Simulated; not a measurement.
# AlSb: how much relativity matters

What happens to AlSb at a fixed cell under these changes: no relativity; spin-orbit coupling on; inner shells corrected to Dirac's equation?

Method: DFT, at the level named in each step.

**1. Starting point**

It takes space group F-43m (No. 216, cubic). Conventional cell: a = 6.126 Å, b = 6.126 Å, c = 6.126 Å, α = 90.00°, β = 90.00°, γ = 90.00°. Al (site symmetry -43m) is surrounded by 4 Sb at 2.65 Å. Sb (site symmetry -43m) is surrounded by 4 Al at 2.65 Å.

Structure file:

```cif
data_structure
_symmetry_space_group_name_H-M 'F-43m'
_symmetry_Int_Tables_number 216
_cell_length_a 6.1260
_cell_length_b 6.1260
_cell_length_c 6.1260
_cell_angle_alpha 90.000
_cell_angle_beta 90.000
_cell_angle_gamma 90.000
_cell_volume 229.90
loop_
_atom_site_label
_atom_site_type_symbol
_atom_site_symmetry_multiplicity
_atom_site_Wyckoff_symbol
_atom_site_fract_x
_atom_site_fract_y
_atom_site_fract_z
_atom_site_occupancy
Al1 Al 4 d 0.25000 0.25000 0.75000 1
Sb1 Sb 4 a 0.00000 0.00000 0.00000 1
```

The file gives the conventional cell by its symmetry; the runs use the cell typed in the input.

The cell comes from a crystallographic database entry that wasn't checked; take it as a given geometry, which may be far from equilibrium.

Atoms are numbered in the order of the input: Al1, Sb2.

**2. No relativity, LAPW**

The input, input.yaml:

```yaml
crystal:
  lattice:
    - [0.0, 3.063, 3.063]
    - [3.063, 0.0, 3.063]
    - [3.063, 3.063, 0.0]
  atoms:
    - { symbol: Al, position: [0.25, 0.25, 0.25] }
    - { symbol: Sb, position: [0.0, 0.0, 0.0] }
kpoints:
  mp_grid: { grid: [9, 9, 9] }
  band_path:
    path:
      - [0.0, 0.0, 0.0]
      - [-0.5, -0.5, 0.0]
      - [-0.375, -0.375, 0.25]
      - [-0.375, 0.0, 0.375]
      - [0.0, 0.0, 0.0]
      - [0.0, 0.0, 0.5]
      - [-0.5, -0.25, 0.25]
      - [-0.5, -0.5, 0.0]
    npoints: 5
scf:
  occupations: { method: fermi_dirac, width: 0.03 }
hamiltonian:
  xc: pbe
  pseudopotentials:
    kind: all_electron
    lapw: { basis_error: 0.0005 }
    relativity: none
output:
  forces: true
  stress: true
  eigenvalues: true
```

The log of the run, shortened:

```text
LAPW: plane waves up to 8.057 Å⁻¹, error target 5.0e-4 eV per atom; Al in spheres of 1.197 Å, 11 of its electrons in bands, Dirac shells []; Sb in spheres of 1.455 Å, 23 of its electrons in bands, Dirac shells []
[...]
Pseudopotentials: kind: all_electron
Pseudopotential: Al, LAPW, valence charge 11, Schrödinger's equation, point nucleus
Pseudopotential: Sb, LAPW, valence charge 23, Schrödinger's equation, point nucleus
Functional definition: PBE
[...]
Crystal: 2 atoms, lattice volume = 57.474 Å³
Basis set: ecut = 247.29693519823994 eV, 531 PW (Γ), exchange–correlation at level 2
Bands: 21, of which v1, the nominal top of the filled ones, is band 17 counted from 1 (16 counted from 0)
Symmetry: 24 space group operations
Space group: F-43m (ITA 216), of the structure as read, at distance tolerance 3.9e-5 Å
k-points: 35 of 729 (time reversal used)
[...]
SCF iter   1: F=—  HF=-178450.352444 eV  |F-HF|=—  |Δ(HF+E_count)|=         —  Δρ=2.58e-2  dr2=4.95e-1  ethr=1.45e-3  ⟨swp⟩=2.0  Hψ=5040  notcnv=0
[...]
the basis was enlarged: its passes take 372.5 KiB over the memory plan, 1 of 1 planned eigensolver slots
[...]
SCF iter   7: F=-178450.271450 eV  HF=-178450.271450 eV  |F-HF|=1.37e-8  |Δ(HF+E_count)|=   4.69e-7  Δρ=3.53e-6  dr2=7.44e-9  ethr=4.89e-10  ⟨swp⟩=3.0  Hψ=2144  notcnv=0
[...]
NSCF: frozen V_eff on 36 k-points
SCF converged after 7 iterations
Free energy (F): -178450.271450 eV
[...]
E sigma→0 (E₀):  -178450.271450 eV
Fermi energy:    8.954223 eV
[...]
--- Forces (eV/Å), atoms counted from 1 ---
  atom   1  Al    -0.00000000    -0.00000000     0.00000000
  atom   2  Sb     0.00000000     0.00000000     0.00000000
[...]
--- Stress (GPa, compression-positive) ---
        3.467717       0.000000       0.000000
        0.000000       3.467717       0.000000
        0.000000       0.000000       3.467717
  P = ⅓ Tr σ = 3.4677 GPa (34.677 kbar)
--- Band table (eV; the first three rows and the last of 35) ---
  k-point 0: bands = ["-124.0174", "-94.3788", "-85.6304", "-85.6304", "-85.6304", "-56.3298", "-56.3298", "-56.3298", "-21.5121", "-21.5121", "-21.5121", "-21.4931", "-21.4931", "-1.8719", "8.3534", "8.3534", "8.3534", "10.8712", "11.3875", "11.3875", "11.3875"]
[...]
```

Wall time 9.9 s (1 thread, shared host).

This run gives: pressure 3.47 GPa; gap 1.22 eV, indirect from Γ to Γ–X.

**3. Spin-orbit coupling on, LAPW**

input.yaml: that of step 2 with these lines changed.

```diff
@@ -25,6 +25,3 @@
   xc: pbe
-  pseudopotentials:
-    kind: all_electron
-    lapw: { basis_error: 0.0005 }
-    relativity: none
+  pseudopotentials: { kind: all_electron, lapw: { basis_error: 0.0005 } }
 output:
@@ -33 +30,4 @@
   eigenvalues: true
+magnetization:
+  noncollinear: true
+  spin_orbit: true
```

The log of the run:

```text
LAPW: plane waves up to 8.061 Å⁻¹, error target 5.0e-4 eV per atom; Dirac's equation on spinors; Al in spheres of 1.197 Å, 11 of its electrons in bands; Sb in spheres of 1.456 Å, 23 of its electrons in bands
Engine: dft
Pseudopotentials: kind: all_electron
Pseudopotential: Al, LAPW, valence charge 11, Dirac's equation, gaussian nucleus
Pseudopotential: Sb, LAPW, valence charge 23, Dirac's equation, gaussian nucleus
Functional definition: PBE
  parameter kappa = 0.804
  parameter beta = 0.06672455060314922
  exchange = pbe_x(kappa = kappa, mu = beta*pi^2/3)
  correlation = pbe_c(beta = beta)
non-collinear run that drives no moment, with spin-orbit: no starting moment large enough to seed its density (crystal.atoms[].spin), no starting occupations that ask for one, no magnetisation constraint and no magnetic field, so the semilocal B_xc is pinned to zero
Crystal: 2 atoms, lattice volume = 57.474 Å³
Basis set: ecut = 247.60032933021571 eV, 531 PW (Γ), exchange–correlation at level 2
Bands: 42, of which v1, the nominal top of the filled ones, is band 34 counted from 1 (33 counted from 0)
Symmetry: 24 space group operations + 24 with time reversal
Magnetic group: BNS 216.75 (UNI 1577), of the structure as read, at distance tolerance 3.9e-5 Å
k-points: 35 of 729 (time reversal used)
Non-local potential: Al, projectors of the file, none
Non-local potential: Sb, projectors of the file, none
Initial density: superposition of atomic densities (chi_scale 0.1, normalization cell, long waves kept (reshape's long-wave potential 0.00 eV rms))
Initial wavefunctions: plane waves of lowest kinetic energy (no species holds an atomic orbital)
Functional: x = pbe(κ = 0.804, μ = 0.2195149727645171), c = pbe(β = 0.06672455060314922)
iter 1 solved again at ethr=1.40e-3 eV; its pass at ethr=1.00e-1 eV (dr2=4.76e-1 eV) is discarded
SCF iter   1: F=—  HF=-183032.021032 eV  |F-HF|=—  |Δ(HF+E_count)|=         —  Δρ=2.50e-2  dr2=4.77e-1  dr2_m=0.00e0 (ungated)  ethr=1.40e-3  |M|=0.00e0 ∫|m|=0.00e0 μB  β_m=0.30  ⟨swp⟩=2.0  Hψ=9968  notcnv=0
preconditioner: auto → none  [insulator: Δε(μ)=1.186 eV  Ē_g=8.801 eV  σ=0.030 eV  W_gap=1.00  n_scr=14 (ndim 8)  ℏωp=13.9 eV  f_vac=0.022  D(μ)=0.00/eV (n_scr^D=0)  ε∞_Penn≈3.5]
SCF iter   2: F=—  HF=-183031.967305 eV  |F-HF|=—  |Δ(HF+E_count)|=   5.37e-2  Δρ=1.64e-2  dr2=1.89e-1  dr2_m=0.00e0 (ungated)  ethr=1.40e-3  |M|=0.00e0 ∫|m|=0.00e0 μB  β_m=0.54  ⟨swp⟩=2.0  Hψ=4307  notcnv=0
iter 3 solved again at ethr=7.43e-6 eV; its pass at ethr=5.56e-4 eV (dr2=2.53e-3 eV) is discarded
SCF iter   3: F=—  HF=-183031.943994 eV  |F-HF|=—  |Δ(HF+E_count)|=   2.33e-2  Δρ=1.90e-3  dr2=2.55e-3  dr2_m=0.00e0 (ungated)  ethr=7.43e-6  |M|=0.00e0 ∫|m|=0.00e0 μB  β_m=0.54  ⟨swp⟩=2.0  Hψ=7288  notcnv=0
SCF iter   4: F=—  HF=-183031.944034 eV  |F-HF|=—  |Δ(HF+E_count)|=         —  Δρ=4.18e-4  dr2=6.08e-5  dr2_m=0.00e0 (ungated)  ethr=7.43e-6  |M|=0.00e0 ∫|m|=0.00e0 μB  β_m=0.61  ⟨swp⟩=2.0  Hψ=4033  notcnv=0
the basis was enlarged: its passes take 3.5 MiB over the memory plan, 1 of 1 planned eigensolver slots
SCF iter   5: F=—  HF=-183031.944112 eV  |F-HF|=—  |Δ(HF+E_count)|=   7.89e-5  Δρ=8.58e-5  dr2=3.28e-6  dr2_m=0.00e0 (ungated)  ethr=1.79e-7  |M|=0.00e0 ∫|m|=0.00e0 μB  β_m=0.64  ⟨swp⟩=3.0  Hψ=4293  notcnv=0
SCF iter   6: F=—  HF=-183031.944120 eV  |F-HF|=—  |Δ(HF+E_count)|=   7.25e-6  Δρ=1.76e-5  dr2=1.55e-7  dr2_m=0.00e0 (ungated)  ethr=9.63e-9  |M|=0.00e0 ∫|m|=0.00e0 μB  β_m=0.74  ⟨swp⟩=3.0  Hψ=4307  notcnv=0
SCF iter   7: F=-183031.944120 eV  HF=-183031.944120 eV  |F-HF|=1.11e-8  |Δ(HF+E_count)|=   4.65e-7  Δρ=3.09e-6  dr2=5.75e-9  dr2_m=0.00e0 (ungated)  ethr=4.57e-10  |M|=0.00e0 ∫|m|=0.00e0 μB  ⟨swp⟩=3.0  Hψ=4307  notcnv=0
SCF 1 converged in 7 iterations: F = -183031.944120 eV  dr2 = 5.75e-9
NSCF: frozen V_eff on 36 k-points
SCF converged after 7 iterations
Magnetization: |M| = 0.0000 μB,  M = (+0.0000, +0.0000, +0.0000) μB
Absolute magnetization: 0.0000 μB (∫|m|)
  site 0: m = (+0.0000, +0.0000, +0.0000) μB, |m| = 0.0000 μB  (R = 1.20 Å)
  site 1: m = (+0.0000, +0.0000, +0.0000) μB, |m| = 0.0000 μB  (R = 1.46 Å)
Free energy (F): -183031.944120 eV
Harris-Foulkes:  -183031.944120 eV  (|F-HF|=1.11e-8)
Internal energy: -183031.944120 eV  (E = F + TS)
E sigma→0 (E₀):  -183031.944120 eV
Fermi energy:    8.911671 eV
--- Per-component energies (eV) ---
  E_band       = -1498.346083
  E_kinetic    = 192780.663021
  E_xc         = -5153.525740
  E_electrostatic = -370659.081402  (all electrons and nuclei)
  E_smearing   = -0.000000  (= −TS)
  E_closure    = 0.000000  (closes the sum)
  E_atoms      = -183023.724148  (free atoms, spherical and without spin; not in F)
  Σ components = -183031.944120   (vs F -183031.944120, Δ=0.00e0)
  Basis errors (estimates in eV, not in F): energy 2.2e-4 per atom: plane waves 2.0e-4 (1.2e-4 summed), levels above the bands 8.7e-83, relativity 2.8e-8, radial functions 2.2e-5, core shells 4.1e-9; eigenvalues (radial functions only) 6.0e-7; not estimated: angular momenta, meshes, grids; target (lapw.basis_error) 5.0e-4; muffin-tin radii Al 1.197 Å, Sb 1.456 Å
--- Forces (eV/Å), atoms counted from 1 ---
  atom   1  Al    -0.00000000    -0.00000000    -0.00000000
  atom   2  Sb     0.00000000     0.00000000     0.00000000
  max |Σ_I F_I| component: 1.91e-17 eV/Å
--- Stress (GPa, compression-positive) ---
        2.618992       0.000000      -0.000000
        0.000000       2.618992       0.000000
       -0.000000       0.000000       2.618992
  P = ⅓ Tr σ = 2.6190 GPa (26.190 kbar)
--- Band table (eV; the first three rows and the last of 35) ---
  k-point 0: bands = ["-135.0878", "-135.0878", "-95.0776", "-95.0776", "-94.0531", "-94.0531", "-85.4694", "-85.4694", "-85.4694", "-85.4694", "-56.8350", "-56.8350", "-56.3943", "-56.3943", "-56.3943", "-56.3943", "-20.6667", "-20.6667", "-20.6667", "-20.6667", "-19.4380", "-19.4380", "-19.4243", "-19.4243", "-19.4243", "-19.4243", "-2.5316", "-2.5316", "7.7592", "7.7592", "8.4337", "8.4337", "8.4337", "8.4337", "9.8792", "9.8792", "11.3111", "11.3111", "11.3662", "11.3662", "11.3662", "11.3662"]
  k-point 1: bands = ["-135.0878", "-135.0878", "-95.0776", "-95.0776", "-94.0531", "-94.0531", "-85.4694", "-85.4694", "-85.4694", "-85.4694", "-56.8350", "-56.8350", "-56.3943", "-56.3943", "-56.3943", "-56.3943", "-20.6667", "-20.6666", "-20.6664", "-20.6664", "-19.4377", "-19.4377", "-19.4244", "-19.4244", "-19.4240", "-19.4239", "-2.4169", "-2.4169", "6.9251", "6.9251", "7.8970", "7.8970", "8.2690", "8.2699", "10.3618", "10.3618", "11.5467", "11.5467", "11.6080", "11.6161", "11.8780", "11.8780"]
  k-point 2: bands = ["-135.0878", "-135.0878", "-95.0776", "-95.0776", "-94.0531", "-94.0531", "-85.4694", "-85.4694", "-85.4694", "-85.4694", "-56.8350", "-56.8350", "-56.3943", "-56.3943", "-56.3943", "-56.3943", "-20.6665", "-20.6664", "-20.6658", "-20.6658", "-19.4369", "-19.4369", "-19.4246", "-19.4246", "-19.4231", "-19.4229", "-2.0889", "-2.0889", "5.2745", "5.2745", "7.5520", "7.5520", "7.9420", "7.9435", "10.1153", "10.1153", "11.9364", "11.9364", "12.0063", "12.0202", "13.4675", "13.4675"]
  k-point 34: bands = ["-135.0878", "-135.0878", "-95.0777", "-95.0776", "-94.0532", "-94.0531", "-85.4694", "-85.4694", "-85.4694", "-85.4694", "-56.8350", "-56.8350", "-56.3944", "-56.3943", "-56.3943", "-56.3943", "-20.6657", "-20.6648", "-20.6646", "-20.6640", "-19.4355", "-19.4339", "-19.4232", "-19.4228", "-19.4223", "-19.4219", "-0.5504", "-0.5492", "2.8917", "3.0376", "4.9259", "5.2124", "5.6413", "5.7686", "11.7924", "11.9127", "12.2820", "12.4220", "12.6167", "12.6319", "14.0909", "14.1913"]
```

Wall time 46 s (1 thread, shared host).

This run gives: pressure 2.62 GPa; gap 0.99 eV.

Levels at the path's labelled points, in eV from the valence-band top:

```
point  band 31  band 32  band 33  band 34  band 35  band 36  band 37
    Γ     0.00     0.00     0.00     0.00     1.45     1.45     2.88
    X    -2.58    -2.58    -2.29    -2.29     1.00     1.00     1.23
    U    -3.63    -3.40    -2.08    -2.06     1.47     1.48     3.81
    K    -3.63    -3.40    -2.08    -2.06     1.47     1.48     3.81
    Γ     0.00     0.00     0.00     0.00     1.45     1.45     2.88
    L    -1.33    -1.33    -0.95    -0.95     1.16     1.16     3.51
    W    -3.49    -3.16    -2.97    -2.92     3.69     3.74     4.19
    X    -2.58    -2.58    -2.29    -2.29     1.00     1.00     1.23
```

**4. Spin-orbit coupling on, PAW**

input.yaml: that of step 3 with these lines changed.

```diff
@@ -25,3 +25,3 @@
   xc: pbe
-  pseudopotentials: { kind: all_electron, lapw: { basis_error: 0.0005 } }
+  pseudopotentials: { kind: paw_fr }
 output:
@@ -30,2 +30,3 @@
   eigenvalues: true
+  efg: { contact_densities: true }
 magnetization:
```

The log of the run, shortened:

```text
[...]
Pseudopotentials: kind: paw_fr
Pseudopotential: Al, paw_fr, valence charge 3, recommended cutoff 420 eV (normal)#standard-fr
Pseudopotential: Sb, paw_fr, valence charge 15, recommended cutoff 420 eV (normal)#standard-fr
Functional definition: PBE
[...]
non-collinear run that drives no moment, with spin-orbit: no starting moment large enough to seed its density (crystal.atoms[].spin), no starting occupations that ask for one, no magnetisation constraint and no magnetic field, so the semilocal B_xc is pinned to zero
Crystal: 2 atoms, lattice volume = 57.474 Å³
Basis set: ecut = 420 eV, 1139 PW (Γ), exchange–correlation on 60×60×60 points (8 copies of the dense FFT grid, shifted against one another)
Bands: 26, of which v1, the nominal top of the filled ones, is band 18 counted from 1 (17 counted from 0)
Symmetry: 24 space group operations + 24 with time reversal
[...]
  atom   2  Sb     0.00000000    -0.00000000     0.00000000
[...]
--- Stress (GPa, compression-positive) ---
        2.630833       0.000000      -0.000000
       -0.000000       2.630833       0.000000
        0.000000       0.000000       2.630833
  P = ⅓ Tr σ = 2.6308 GPa (26.308 kbar)
--- PAW observables at the nuclei: V_zz in 10²¹ V/m², potentials from the cell's mean, atoms counted from 1 ---
  atom   1  Al V_zz =    -0.000000   η = 0.0000   by run symmetry: forbidden
            electrostatic potential = -1228.057676 V   contact ρ = 10086.215565 e/Å³
  atom   2  Sb V_zz =    +0.000000   η = 0.0000   by run symmetry: forbidden
            electrostatic potential = -8413.610536 V   contact ρ = 1353882.490603 e/Å³
--- Band table (eV; the first three rows and the last of 35) ---
  k-point 0: bands = ["-22.5876", "-22.5876", "-22.5876", "-22.5876", "-21.3591", "-21.3591", "-21.3454", "-21.3454", "-21.3454", "-21.3454", "-4.4565", "-4.4565", "5.8315", "5.8315", "6.5059", "6.5059", "6.5059", "6.5059", "7.9507", "7.9507", "9.3862", "9.3862", "9.4411", "9.4411", [...]
[...]
```

It took 11 s on 1 thread, shared host.

Read from it: pressure 2.63 GPa; gap 0.99 eV.

**5. Inner shells corrected to Dirac's equation, LAPW**

The input, input.yaml:

```yaml
crystal:
  lattice:
    - [0.0, 3.063, 3.063]
    - [3.063, 0.0, 3.063]
    - [3.063, 3.063, 0.0]
  atoms:
    - { symbol: Al, position: [0.25, 0.25, 0.25] }
    - { symbol: Sb, position: [0.0, 0.0, 0.0] }
kpoints:
  mp_grid: { grid: [9, 9, 9] }
scf:
  occupations: { method: fermi_dirac, width: 0.03 }
hamiltonian:
  xc: pbe
  pseudopotentials:
    kind: all_electron
    lapw: { basis_error: 0.0005 }
    dirac_shells: { Sb: ["3p", "3d"] }
output:
  forces: true
  stress: true
  eigenvalues: true
```

The log of the run, shortened:

```text
LAPW: plane waves up to 8.061 Å⁻¹, error target 5.0e-4 eV per atom; small_component_spin mean_spin; Al in spheres of 1.197 Å, 11 of its electrons in bands, Dirac shells []; Sb in spheres of 1.456 Å, 23 of its electrons in bands, Dirac shells [2p, 3p, 3d]
[...]
Pseudopotentials: kind: all_electron
Pseudopotential: Al, LAPW, valence charge 11, Koelling and Harmon's equation, gaussian nucleus
Pseudopotential: Sb, LAPW, valence charge 23, Koelling and Harmon's equation with Dirac's for 2p 3p 3d, gaussian nucleus
Functional definition: PBE
[...]
Crystal: 2 atoms, lattice volume = 57.474 Å³
Basis set: ecut = 247.57322728831156 eV, 531 PW (Γ), exchange–correlation at level 2
Bands: 21, of which v1, the nominal top of the filled ones, is band 17 counted from 1 (16 counted from 0)
Symmetry: 24 space group operations
[...]
SCF iter   7: F=-183030.142543 eV  HF=-183030.142543 eV  |F-HF|=1.37e-8  |Δ(HF+E_count)|=   4.55e-7  Δρ=3.31e-6  dr2=6.68e-9  ethr=4.51e-10  ⟨swp⟩=3.0  Hψ=2165  notcnv=0
[...]
SCF converged after 7 iterations
Free energy (F): -183030.142543 eV
[...]
E sigma→0 (E₀):  -183030.142543 eV
Fermi energy:    8.813273 eV
[...]
--- Forces (eV/Å), atoms counted from 1 ---
  atom   1  Al    -0.00000000    -0.00000000    -0.00000000
  atom   2  Sb     0.00000000     0.00000000    -0.00000000
[...]
--- Stress (GPa, compression-positive) ---
        2.634889      -0.000000      -0.000000
       -0.000000       2.634889       0.000000
       -0.000000       0.000000       2.634889
  P = ⅓ Tr σ = 2.6349 GPa (26.349 kbar)
--- Band table (eV; the first three rows and the last of 35) ---
  k-point 0: bands = ["-135.1470", "-95.0697", "-88.1156", "-88.1156", "-88.1156", "-56.5323", "-56.5323", "-56.5323", "-19.9672", "-19.9672", "-19.9672", "-19.9457", "-19.9457", "-2.5391", "8.2235", "8.2235", "8.2235", "9.8749", "11.3472", "11.3472", "11.3472"]
[...]
```

Run time: 9.3 s. Hardware: 1 thread, shared host.

Read from it: pressure 2.63 GPa; gap on the k mesh 1.20 eV (an odd mesh misses the zone boundary).

**6. Comparison**

```
                                             run  pressure (GPa)  gap on the k mesh (eV)  SCF cycles
                             no relativity, LAPW            3.47                    1.22           7
                    spin-orbit coupling on, LAPW            2.62                    0.99           7
                     spin-orbit coupling on, PAW            2.63                    0.99           7
inner shells corrected to Dirac's equation, LAPW            2.63                    1.20           7
```

Highest filled and lowest empty level at the labelled points (eV from each run's valence-band top):

| point | no relativity top | no relativity bottom | spin-orbit coupling on top | spin-orbit coupling on bottom |
| --- | --- | --- | --- | --- |
| Γ | 0.00 | 2.52 | 0.00 | 1.45 |
| X | -2.23 | 1.29 | -2.29 | 1.00 |
| U | -1.88 | 1.70 | -2.06 | 1.47 |
| K | -1.88 | 1.70 | -2.06 | 1.47 |
| Γ | 0.00 | 2.52 | 0.00 | 1.45 |
| L | -0.93 | 1.67 | -0.95 | 1.16 |
| W | -2.79 | 3.93 | -2.92 | 3.69 |
| X | -2.23 | 1.29 | -2.29 | 1.00 |

**7. Outcome**

| quantity | value |
| --- | --- |
| pressure, no relativity, LAPW | 3.47 GPa |
| pressure, spin-orbit coupling on, LAPW | 2.62 GPa |
| pressure, inner shells corrected to Dirac's equation, LAPW | 2.63 GPa |

Going from no relativity to the scalar-relativistic run with inner shells corrected to Dirac's equation moves the pressure by -0.83 GPa and the gap from 1.22 to 1.20 eV; the heaviest element has Z = 51. From that run, spin-orbit coupling moves the pressure by -0.02 GPa. With spin-orbit coupling, PAW lies +0.01 GPa from LAPW in pressure and less than 0.01 eV in the gap.
